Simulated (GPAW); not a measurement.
Runs of GPAW 26.7.0 on MnPd. It takes space group P4/mmm (No. 123, tetragonal). The conventional cell has a = 2.877 Å, b = 2.877 Å, c = 3.585 Å, α = 90.00°, β = 90.00°, γ = 90.00°. Around Pd (site symmetry 4/mmm) lie 8 Mn at 2.71 Å and 4 Pd at 2.88 Å. Mn (site symmetry 4/mmm) has 8 Pd at 2.71 Å and 4 Mn at 2.88 Å as nearest neighbours. 

```csv
task,level,potentials or basis,spin,U,k mesh,cutoff (eV),maxiter,band path,band points,hybrids on these orbitals,symmetry,other keys,gap on the mesh (eV),pressure (GPa),moment (μB)
band structure,LDA+U,"the program's PAW data sets (release 1.2.1) made for this functional, pw","collinear, ferromagnetic start","Mn d U = 2 eV, Pd d U = 5.3 eV",6 × 6 × 5,600,150,"GXMGZRAZ,XR,MA",100,-,-,-,-,(a),4.65
one-shot levels on a semilocal density,PBE,"GPAW PAW data sets (gpaw-data 1.2.1), pw","collinear, ferromagnetic start",-,4 × 4 × 3,500,150,-,-,"["HSE06", "EXX", "B3LYP"]",point_group=False,-,none,(c),4.12
band structure,PBE+U,"GPAW PAW data sets (gpaw-data 1.2.1), pw","collinear, ferromagnetic start","Mn d U = 6.2 eV, Pd d U = 4.5 eV",6 × 6 × 5,600,150,"GXMGZRAZ,XR,MA",80,-,-,-,-,16.2,4.92
band structure,vdW-DF-cx,"GPAW PAW data sets (gpaw-data 1.2.1), pw","collinear, ferromagnetic start, SOC",-,6 × 6 × 5,600,150,"GXMGZRAZ,XR,MA",80,-,-,-,-,-,(b)
single point,PBE,"GPAW PAW data sets (gpaw-data 1.2.1), pw","collinear, ferromagnetic start",-,6 × 6 × 5,1200,50,-,-,-,-,"several, not listed",none,1.5,4.23
```

Alike in all rows: cell as given; smearing fermi-dirac 0.05 eV; the mesh is coarse, so values aren't converged.

**Question.** Estimate the missing entries.

**Answer.** (a) -4.8; (b) 4.22; (c) 2.0.

Caveats: all runs use coarse meshes; the U is typed as a test and isn't derived for this compound (some runs); the cutoff is short for stress and forces, so pressures can be off by a GPa or more (some runs); one-shot exact exchange on a metal's smeared states is rough (some runs); spin-orbit coupling was added after a scalar SCF, so levels and gaps hold it while energy, forces, pressure and moments don't (some runs); this program's spin-orbit splittings come out too wide for heavy elements (some runs); the PAW data sets were made with another functional, which shifts forces and pressure a little (some runs).

A k mesh can miss the band edges, and rows without SOC leave out spin-orbit coupling on Pd.

A gap of «none» marks a metal or a gap under the smearing width.

Time and hardware: 5 timed runs behind this (inputs of 2 atoms) took 87 s to 14 min of wall time each (median 94 s), on one thread of Arm Neoverse V2. For example: PBE+U band structure, 87 s; vdW-DF-cx band structure, 92 s; LDA+U band structure, 94 s; PBE single point, 95 s. Each time covers all that its run computed. The hosts were shared, so the times are rough.
